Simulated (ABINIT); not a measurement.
# BeSe (F-43m) in ABINIT: further runs

The runs below take BeSe through band structure, with PBE, LDA, PBEsol, r2SCAN, TB-mBJ.

Everything below comes from runs of ABINIT 10.8.3 (patched build). Logs are shortened: lines on timing, memory, paths and dates and some standing lists are left out, and cuts for length are marked. The log counts tension as positive stress, the text compression.

## Step 1: The structure

The structure is cubic, space group F-43m (No. 216). The conventional cell has a = 5.070 Å, b = 5.070 Å, c = 5.070 Å, α = 90.00°, β = 90.00°, γ = 90.00°. Se (site symmetry -43m) has 4 Be at 2.20 Å as nearest neighbours. Around Be (site symmetry -43m) lie 4 Se at 2.20 Å.

## Step 2: Band structure, PBE

run.abi

```
# Datasets: ground state, then fixed potential
ndtset 2

# Pseudopotentials
pp_dirpath "./"
pseudos "Se.GGA_PBE-JTH.xml, Be.GGA_PBE-JTH.xml"

# Structure
acell 3.5850313806 3.5850313806 3.5850313806 Angstrom
rprim
     0.0000000000     0.7071067812     0.7071067812
     0.7071067812     0.0000000000     0.7071067812
     0.7071067812     0.7071067812     0.0000000000
ntypat 2
znucl 34 4
natom 2
typat 1 2
xred
     0.7500000000     0.7500000000     0.7500000000
     0.0000000000     0.0000000000     0.0000000000

# Plane-wave basis
ecut 517.016339 eV
pawecutdg 38.0
pawxcdev 0

# Exchange and correlation
ixc 11

# Bands and occupations
occopt 3
tsmear 0.00183747

# SCF cycle
nstep 100

# Output
iomode 3
prtwf 0
prteig 0
prtebands 0
prtden1 1

# Dataset 1
kptopt1 1
ngkpt1 9 9 9
nshiftk1 1
shiftk1 0.0 0.0 0.0
nband1 9
tolvrs1 1.0e-9

# Dataset 2: bands along G-X-W-K-G-L-U-W-L-K
iscf2 -2
getden2 1
nband2 15
nbdbuf2 4
tolwfr2 1.0e-11
kptopt2 -9
ndivsm2 8
prteig2 1
prtvol2 -3
kptbounds2
     0.0000000000     0.0000000000     0.0000000000
     0.5000000000     0.0000000000     0.5000000000
     0.5000000000     0.2500000000     0.7500000000
     0.3750000000     0.3750000000     0.7500000000
     0.0000000000     0.0000000000     0.0000000000
     0.5000000000     0.5000000000     0.5000000000
     0.6250000000     0.2500000000     0.6250000000
     0.5000000000     0.2500000000     0.7500000000
     0.5000000000     0.5000000000     0.5000000000
     0.3750000000     0.3750000000     0.7500000000
```

Potentials or basis: JTH PAW PBE v2.0.

Command:

```
$ abinit run.abi > log 2>&1
```

run.abo:

```text
.Version 10.8.3 of ABINIT
 DATASET    1 : space group F-4 3 m (#216); Bravais cF (face-center cubic)
================================================================================
 Values of the parameters that define the memory need for DATASET  1.
     intxc =       0    ionmov =       0      iscf =      17    lmnmax =       8
     lnmax =       4     mgfft =      30  mpssoang =       2    mqgrid =    3001
     natom =       2  nloc_mem =       2    nspden =       1   nspinor =       1
    nsppol =       1      nsym =      24    n1xccc =       1    ntypat =       2
    occopt =       3   xclevel =       2
       mpw =         889          nfft =       27000          nkpt =          35
 PAW method is used; the additional fine FFT grid is defined by:
   mgfftf=        40    nfftf =     64000
================================================================================
================================================================================

 DATASET    2 : space group F-4 3 m (#216); Bravais cF (face-center cubic)
================================================================================
 Values of the parameters that define the memory need for DATASET  2.
     intxc =       0    ionmov =       0      iscf =      -2    lmnmax =       8
     lnmax =       4     mgfft =      30  mpssoang =       2    mqgrid =    3001
     natom =       2  nloc_mem =       2    nspden =       1   nspinor =       1
    nsppol =       1      nsym =      24    n1xccc =       1    ntypat =       2
    occopt =       3   xclevel =       2
       mpw =         893          nfft =       27000          nkpt =         139
 PAW method is used; the additional fine FFT grid is defined by:
   mgfftf=        40    nfftf =     64000
================================================================================
================================================================================

--------------------------------------------------------------------------------
------------- Echo of variables that govern the present computation ------------
--------------------------------------------------------------------------------
 -outvars: echo values of preprocessed input variables --------
            acell      6.7747274621E+00  6.7747274621E+00  6.7747274621E+00 Bohr
              amu      7.89600000E+01  9.01218200E+00
             ecut      1.90000000E+01 Hartree
           getden1          0
           getden2          1
             iscf1         17
             iscf2         -2
              ixc          11
           jdtset        1    2
           kptopt1          1
           kptopt2         -9
[... 1160 lines left out ...]
 ------------------------------------------------
 Atom  Sphere_radius  Integrated_density
    1        2.21132          4.10796227
    2        1.60728          2.56985981

================================================================================

 ----iterations are completed or convergence reached----

 Mean square residual over all n,k,spin=   41.884E-13; max=  99.924E-13
 reduced coordinates (array xred) for    2 atoms
       0.750000000000      0.750000000000      0.750000000000
       0.000000000000      0.000000000000      0.000000000000

 cartesian coordinates (angstrom) at end:
    1      3.80250000005559     3.80250000005559     3.80250000005559
    2      0.00000000000000     0.00000000000000     0.00000000000000
 length scales=  6.774727462119  6.774727462119  6.774727462119 bohr
              =  3.585031380600  3.585031380600  3.585031380600 angstroms
 Eigenvalues (hartree) for nkpt= 139  k points:
 kpt#   1, nband= 15, wtk=  1.00000, kpt=  0.0000  0.0000  0.0000 (reduced coord)
  -3.59829   -0.45403    0.06356    0.06356    0.06356    0.23651    0.24794    0.24794
   0.24794    0.52083    0.53335    0.53335    0.61088    0.61088    0.61088
 kpt#   2, nband= 15, wtk=  1.00000, kpt=  0.0217  0.0000  0.0217 (reduced coord)
  -3.59828   -0.45378    0.06192    0.06265    0.06265    0.23711    0.24873    0.24927
   0.24927    0.52061    0.52779    0.53374    0.61161    0.61161    0.61681
 kpt#   3, nband= 15, wtk=  1.00000, kpt=  0.0435  0.0000  0.0435 (reduced coord)
  -3.59828   -0.45304    0.05721    0.06002    0.06002    0.23774    0.25204    0.25315
   0.25315    0.50953    0.52588    0.53490    0.61379    0.61379    0.63020
 kpt#   4, nband= 15, wtk=  1.00000, kpt=  0.0652  0.0000  0.0652 (reduced coord)
  -3.59828   -0.45181    0.04995    0.05589    0.05589    0.23688    0.25876    0.25936
   0.25936    0.49096    0.52975    0.53685    0.61744    0.61744    0.64534
 kpt#   5, nband= 15, wtk=  1.00000, kpt=  0.0870  0.0000  0.0870 (reduced coord)
  -3.59829   -0.45011    0.04078    0.05057    0.05057    0.23467    0.26759    0.26759
   0.26797    0.47164    0.53542    0.53958    0.62256    0.62256    0.65961
 kpt#   6, nband= 15, wtk=  1.00000, kpt=  0.1087  0.0000  0.1087 (reduced coord)
  -3.59829   -0.44794    0.03027    0.04439    0.04439    0.23154    0.27748    0.27748
[... 386 lines left out ...]
  -3.59828   -0.38780   -0.12812   -0.07232   -0.01000    0.21788    0.37094    0.37986
   0.38691    0.48381    0.54172    0.66918    0.70199    0.79616    0.87183
 kpt# 136, nband= 15, wtk=  1.00000, kpt=  0.4018  0.4018  0.6964 (reduced coord)
  -3.59828   -0.38609   -0.12290   -0.08187   -0.01376    0.21259    0.36161    0.39472
   0.39994    0.48010    0.53942    0.67472    0.72247    0.80842    0.86077
 kpt# 137, nband= 15, wtk=  1.00000, kpt=  0.3929  0.3929  0.7143 (reduced coord)
  -3.59828   -0.38462   -0.11799   -0.08958   -0.01717    0.20778    0.34682    0.40869
   0.41853    0.47707    0.53954    0.67714    0.74422    0.81800    0.85011
 kpt# 138, nband= 15, wtk=  1.00000, kpt=  0.3839  0.3839  0.7321 (reduced coord)
  -3.59828   -0.38349   -0.11474   -0.09396   -0.02018    0.20351    0.33215    0.42088
   0.43576    0.47615    0.54283    0.67709    0.76303    0.82263    0.84362
 kpt# 139, nband= 15, wtk=  1.00000, kpt=  0.3750  0.3750  0.7500 (reduced coord)
  -3.59828   -0.38282   -0.11494   -0.09310   -0.02274    0.19980    0.31818    0.43045
   0.44698    0.48145    0.54997    0.67462    0.77283    0.81899    0.84636

== END DATASET(S) ==============================================================
================================================================================

 -outvars: echo values of variables after computation  --------
            acell      6.7747274621E+00  6.7747274621E+00  6.7747274621E+00 Bohr
           etotal1    -2.4404987638E+01
            fcart1    -5.6208539967E-29  1.6862561990E-28 -5.6208539967E-29
                       5.6208539967E-29 -1.6862561990E-28  5.6208539967E-29
            rprim      0.0000000000E+00  7.0710678120E-01  7.0710678120E-01
                       7.0710678120E-01  0.0000000000E+00  7.0710678120E-01
                       7.0710678120E-01  7.0710678120E-01  0.0000000000E+00
           strten1    -1.8190826857E-04 -1.8190826857E-04 -1.8190826857E-04
                       0.0000000000E+00  0.0000000000E+00  0.0000000000E+00
           xangst      3.8025000001E+00  3.8025000001E+00  3.8025000001E+00
                       0.0000000000E+00  0.0000000000E+00  0.0000000000E+00
             xred      7.5000000000E-01  7.5000000000E-01  7.5000000000E-01
                       0.0000000000E+00  0.0000000000E+00  0.0000000000E+00
 Calculation completed.
```

Run time: 31 s. Hardware: 1 thread of Arm Neoverse V2, shared host; peak memory 0.13 GiB.

What came out:

| Property | Result |
| --- | --- |
| Free energy | -664.0935 eV |
| Pressure | 5.4 GPa |
| Band gap on the k mesh | 2.61 eV, indirect (least direct gap 4.71 eV) |
| Band gap along the path | 2.52 eV, indirect (least direct gap 4.71 eV) |
| Valence electrons inside the program's atomic spheres | Se 4.11; Be 2.57 |

Levels at the corners of the path, in eV from the valence-band top:
| point | band 3 | band 4 | band 5 | band 6 | band 7 | band 8 |
| --- | --- | --- | --- | --- | --- | --- |
| Γ | 0.00 | 0.00 | 0.00 | 4.71 | 5.02 | 5.02 |
| X | -5.30 | -2.81 | -2.81 | 2.52 | 4.17 | 12.14 |
| W | -4.59 | -4.04 | -3.51 | 6.20 | 7.33 | 7.41 |
| K | -4.86 | -4.26 | -2.35 | 3.71 | 6.93 | 9.98 |
| Γ | 0.00 | 0.00 | 0.00 | 4.71 | 5.02 | 5.02 |
| L | -5.99 | -1.14 | -1.14 | 4.50 | 5.99 | 5.99 |
| U | -4.86 | -4.26 | -2.35 | 3.71 | 6.93 | 9.98 |
| W | -4.59 | -4.04 | -3.51 | 6.20 | 7.33 | 7.41 |
| L | -5.99 | -1.14 | -1.14 | 4.50 | 5.99 | 5.99 |
| K | -4.86 | -4.26 | -2.35 | 3.71 | 6.93 | 9.98 |

Caveat: the mesh misses the band edges, which the band path finds closer together.

## Step 3: Band structure, LDA

run.abi: that of step 2 with these lines changed.

```diff
@@ -5,3 +5,3 @@
 pp_dirpath "./"
-pseudos "Se.GGA_PBE-JTH.xml, Be.GGA_PBE-JTH.xml"
+pseudos "Se.LDA_PW-JTH.xml, Be.LDA_PW-JTH.xml"
 
@@ -24,6 +24,5 @@
 pawecutdg 38.0
-pawxcdev 0
 
 # Exchange and correlation
-ixc 11
+ixc 7
```

Potentials or basis: JTH PAW LDA v2.0.

Command:

```
$ abinit run.abi > log 2>&1
```

run.abo:

```text
.Version 10.8.3 of ABINIT
 DATASET    1 : space group F-4 3 m (#216); Bravais cF (face-center cubic)
================================================================================
 Values of the parameters that define the memory need for DATASET  1.
     intxc =       0    ionmov =       0      iscf =      17    lmnmax =       8
     lnmax =       4     mgfft =      30  mpssoang =       2    mqgrid =    3001
     natom =       2  nloc_mem =       2    nspden =       1   nspinor =       1
    nsppol =       1      nsym =      24    n1xccc =       1    ntypat =       2
    occopt =       3   xclevel =       1
       mpw =         889          nfft =       27000          nkpt =          35
 PAW method is used; the additional fine FFT grid is defined by:
   mgfftf=        40    nfftf =     64000
================================================================================
================================================================================

 DATASET    2 : space group F-4 3 m (#216); Bravais cF (face-center cubic)
[... 1619 lines left out ...]
   0.42379    0.46581    0.53528    0.66097    0.74910    0.81491    0.83373
 kpt# 139, nband= 15, wtk=  1.00000, kpt=  0.3750  0.3750  0.7500 (reduced coord)
  -3.54809   -0.39122   -0.12027   -0.10069   -0.02938    0.18932    0.30886    0.42045
   0.43470    0.47131    0.54251    0.65854    0.75846    0.81135    0.83687

== END DATASET(S) ==============================================================
================================================================================

 -outvars: echo values of variables after computation  --------
            acell      6.7747274621E+00  6.7747274621E+00  6.7747274621E+00 Bohr
           etotal1    -2.4337755852E+01
            fcart1     1.0539101244E-29 -1.0539101244E-29 -3.5130337479E-30
                      -1.0539101244E-29  1.0539101244E-29  3.5130337479E-30
            rprim      0.0000000000E+00  7.0710678120E-01  7.0710678120E-01
                       7.0710678120E-01  0.0000000000E+00  7.0710678120E-01
                       7.0710678120E-01  7.0710678120E-01  0.0000000000E+00
           strten1    -2.0913876345E-05 -2.0913876345E-05 -2.0913876345E-05
                       0.0000000000E+00  0.0000000000E+00  0.0000000000E+00
           xangst      3.8025000001E+00  3.8025000001E+00  3.8025000001E+00
                       0.0000000000E+00  0.0000000000E+00  0.0000000000E+00
             xred      7.5000000000E-01  7.5000000000E-01  7.5000000000E-01
                       0.0000000000E+00  0.0000000000E+00  0.0000000000E+00
 Calculation completed.
```

It took 28 s on 1 thread of Arm Neoverse V2, shared host; peak memory 0.1 GiB.

What came out:

```
Free energy                                           : -662.2641 eV
Pressure                                              : 0.6 GPa
Band gap on the k mesh                                : 2.46 eV, indirect (least direct gap 4.49 eV)
Band gap along the path                               : 2.37 eV, indirect (least direct gap 4.49 eV)
Valence electrons inside the program's atomic spheres : Se 4.11; Be 2.57
```

Levels at the corners of the path, in eV from the valence-band top:
```tsv
point	band 2	band 3	band 4	band 5	band 6	band 7	band 8	band 9
Γ	-14.12	0.00	0.00	0.00	4.49	4.95	4.95	4.95
X	-12.19	-5.29	-2.82	-2.82	2.37	4.12	11.98	11.98
W	-12.15	-4.55	-4.07	-3.54	6.08	7.19	7.29	8.30
K	-12.20	-4.83	-4.30	-2.36	3.59	6.85	9.88	10.27
Γ	-14.12	0.00	0.00	0.00	4.49	4.95	4.95	4.95
L	-12.68	-6.00	-1.14	-1.14	4.41	5.92	5.92	9.97
U	-12.20	-4.83	-4.30	-2.36	3.59	6.85	9.88	10.27
W	-12.15	-4.55	-4.07	-3.54	6.08	7.19	7.29	8.30
L	-12.68	-6.00	-1.14	-1.14	4.41	5.92	5.92	9.97
K	-12.20	-4.83	-4.30	-2.36	3.59	6.85	9.88	10.27
```

Caveat: the mesh misses the band edges, which the band path finds closer together.

## Step 4: Band structure, PBEsol

run.abi: that of step 3 with these lines changed.

```diff
@@ -5,3 +5,3 @@
 pp_dirpath "./"
-pseudos "Se.LDA_PW-JTH.xml, Be.LDA_PW-JTH.xml"
+pseudos "Se.GGA_PBE-JTH.xml, Be.GGA_PBE-JTH.xml"
 
@@ -24,5 +24,6 @@
 pawecutdg 38.0
+pawxcdev 0
 
 # Exchange and correlation
-ixc 7
+ixc -116133
```

Potentials or basis: JTH PAW PBE v2.0.

Command:

```
$ abinit run.abi > log 2>&1
```

run.abo:

```text
.Version 10.8.3 of ABINIT
 DATASET    1 : space group F-4 3 m (#216); Bravais cF (face-center cubic)
================================================================================
 Values of the parameters that define the memory need for DATASET  1.
     intxc =       0    ionmov =       0      iscf =      17    lmnmax =       8
     lnmax =       4     mgfft =      30  mpssoang =       2    mqgrid =    3001
     natom =       2  nloc_mem =       2    nspden =       1   nspinor =       1
    nsppol =       1      nsym =      24    n1xccc =       1    ntypat =       2
    occopt =       3   xclevel =       2
       mpw =         889          nfft =       27000          nkpt =          35
 PAW method is used; the additional fine FFT grid is defined by:
   mgfftf=        40    nfftf =     64000
================================================================================
================================================================================

 DATASET    2 : space group F-4 3 m (#216); Bravais cF (face-center cubic)
================================================================================
 Values of the parameters that define the memory need for DATASET  2.
     intxc =       0    ionmov =       0      iscf =      -2    lmnmax =       8
     lnmax =       4     mgfft =      30  mpssoang =       2    mqgrid =    3001
     natom =       2  nloc_mem =       2    nspden =       1   nspinor =       1
    nsppol =       1      nsym =      24    n1xccc =       1    ntypat =       2
    occopt =       3   xclevel =       2
       mpw =         893          nfft =       27000          nkpt =         139
[... 1594 lines left out ...]
  -3.56738   -0.39134   -0.13243   -0.07636   -0.01335    0.21087    0.36422    0.37532
   0.38217    0.47766    0.53609    0.66182    0.69444    0.79172    0.86451
 kpt# 136, nband= 15, wtk=  1.00000, kpt=  0.4018  0.4018  0.6964 (reduced coord)
  -3.56738   -0.38962   -0.12706   -0.08607   -0.01714    0.20546    0.35529    0.39028
   0.39478    0.47420    0.53374    0.66793    0.71420    0.80409    0.85334
 kpt# 137, nband= 15, wtk=  1.00000, kpt=  0.3929  0.3929  0.7143 (reduced coord)
  -3.56738   -0.38814   -0.12194   -0.09400   -0.02058    0.20054    0.34068    0.40434
   0.41314    0.47136    0.53382    0.67058    0.73559    0.81376    0.84273
 kpt# 138, nband= 15, wtk=  1.00000, kpt=  0.3839  0.3839  0.7321 (reduced coord)
  -3.56738   -0.38701   -0.11839   -0.09866   -0.02362    0.19617    0.32608    0.41661
   0.43031    0.47056    0.53709    0.67061    0.75423    0.81847    0.83632
 kpt# 139, nband= 15, wtk=  1.00000, kpt=  0.3750  0.3750  0.7500 (reduced coord)
  -3.56738   -0.38634   -0.11850   -0.09786   -0.02619    0.19238    0.31214    0.42623
   0.44161    0.47582    0.54426    0.66819    0.76409    0.81487    0.83901

== END DATASET(S) ==============================================================
================================================================================

 -outvars: echo values of variables after computation  --------
            acell      6.7747274621E+00  6.7747274621E+00  6.7747274621E+00 Bohr
           etotal1    -2.4321126696E+01
            fcart1     3.3725123980E-28 -1.1241707993E-28 -1.1241707993E-28
                      -3.3725123980E-28  1.1241707993E-28  1.1241707993E-28
            rprim      0.0000000000E+00  7.0710678120E-01  7.0710678120E-01
                       7.0710678120E-01  0.0000000000E+00  7.0710678120E-01
                       7.0710678120E-01  7.0710678120E-01  0.0000000000E+00
           strten1    -1.0113040648E-04 -1.0113040648E-04 -1.0113040648E-04
                       0.0000000000E+00  0.0000000000E+00  0.0000000000E+00
           xangst      3.8025000001E+00  3.8025000001E+00  3.8025000001E+00
                       0.0000000000E+00  0.0000000000E+00  0.0000000000E+00
             xred      7.5000000000E-01  7.5000000000E-01  7.5000000000E-01
                       0.0000000000E+00  0.0000000000E+00  0.0000000000E+00
 Calculation completed.
```

It took 33 s on 1 thread of Arm Neoverse V2, shared host; peak memory 0.13 GiB.

What came out:

* Free energy: -661.8116 eV
* Pressure: 3.0 GPa
* Band gap on the k mesh: 2.46 eV, indirect (least direct gap 4.56 eV)
* Band gap along the path: 2.37 eV, indirect (least direct gap 4.56 eV)
* Valence electrons inside the program's atomic spheres: Se 4.10; Be 2.57

Levels at the corners of the path, in eV from the valence-band top:
```csv
point,band 2,band 3,band 4,band 5,band 6,band 7,band 8,band 9,band 10
Γ,-14.11,0.00,0.00,0.00,4.56,4.98,4.98,4.98,12.29
X,-12.15,-5.33,-2.83,-2.83,2.37,4.08,12.11,12.11,15.09
W,-12.11,-4.59,-4.08,-3.55,6.06,7.26,7.31,8.29,13.75
K,-12.16,-4.88,-4.31,-2.36,3.58,6.84,9.95,10.37,11.30
Γ,-14.11,0.00,0.00,0.00,4.56,4.98,4.98,4.98,12.29
L,-12.65,-6.04,-1.14,-1.14,4.42,5.93,5.93,10.00,13.79
U,-12.16,-4.88,-4.31,-2.36,3.58,6.84,9.95,10.37,11.30
W,-12.11,-4.59,-4.08,-3.55,6.06,7.26,7.31,8.29,13.75
L,-12.65,-6.04,-1.14,-1.14,4.42,5.93,5.93,10.00,13.79
K,-12.16,-4.88,-4.31,-2.36,3.58,6.84,9.95,10.37,11.30
```

Caveat: the PAW data sets were made with another functional, which shifts forces and pressure a little; the mesh misses the band edges, which the band path finds closer together. PBEsol gaps usually lie below the measured ones, often by a third to a half.

(Continued in part 2 of 2.)
